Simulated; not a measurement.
## BaSi₂: one input, then a changed one

The geometry is COD entry 1527353, unchecked; take it as a test cell. The listed cell was then made from it by scaling, straining or moving an atom.

First run: DFT, PBE, all-electron LAPW, scalar-relativistic.

Command: `dft run input.yaml --threads 1 --pin off --max-ram 3072MiB --backend cpu --events-out ev --progress --plain --runs-dir out` The run took 62 s on 1 thread of Intel(R) Xeon(R) Platinum 8375C CPU @ 2.90GHz (Ice Lake) (shared host), peak memory 0.44 GiB.

```yaml
crystal:
  lattice:
    - [4.1002561073, 0.0, 0.0]
    - [-2.0501280536, 3.5509259509, 0.0]
    - [0.0, 0.0, 5.4001396224]
  atoms:
    - { symbol: Ba, position: [0.0, 0.0, 0.0] }
    - { symbol: Si, position: [0.3333333333, 0.6666666667, 0.432] }
    - { symbol: Si, position: [0.6666666667, 0.3333333333, 0.568] }
kpoints:
  mp_grid: { grid: [9, 9, 6] }
scf:
  occupations: { method: fermi_dirac, width: 0.05 }
hamiltonian:
  xc: pbe
  pseudopotentials: { kind: all_electron, lapw: { basis_error: 0.001 } }
output:
  forces: true
  stress: true
relax:
  f_tol: 0.005
  max_steps: 80
  cell: {}
```

Result: converged; relaxed volume 25.590 Å³/atom; 32 SCF iterations in all.

Spin–orbit coupling is left out, though it moves levels of the heavy atoms by tenths of an eV or more.

A second input differs as follows:

```diff
@@ -1,7 +1,7 @@
 crystal:
   lattice:
-    - [4.1002561073, 0.0, 0.0]
-    - [-2.0501280536, 3.5509259509, 0.0]
-    - [0.0, 0.0, 5.4001396224]
+    - [2.87017928, 0.0, 0.0]
+    - [-1.43508964, 2.48564817, 0.0]
+    - [0.0, 0.0, 3.78009774]
   atoms:
     - { symbol: Ba, position: [0.0, 0.0, 0.0] }
@@ -12,4 +12,5 @@
 scf:
   occupations: { method: fermi_dirac, width: 0.05 }
+  max_iter: 75
 hamiltonian:
   xc: pbe
```

Question: Does the change harm the result?

Answer: Not here: the run converged; energy at zero smearing -0.3 meV/atom from the first run; relaxed volume 25.591 Å³/atom; 92 SCF iterations in all, so the odd setting did no harm in this case.
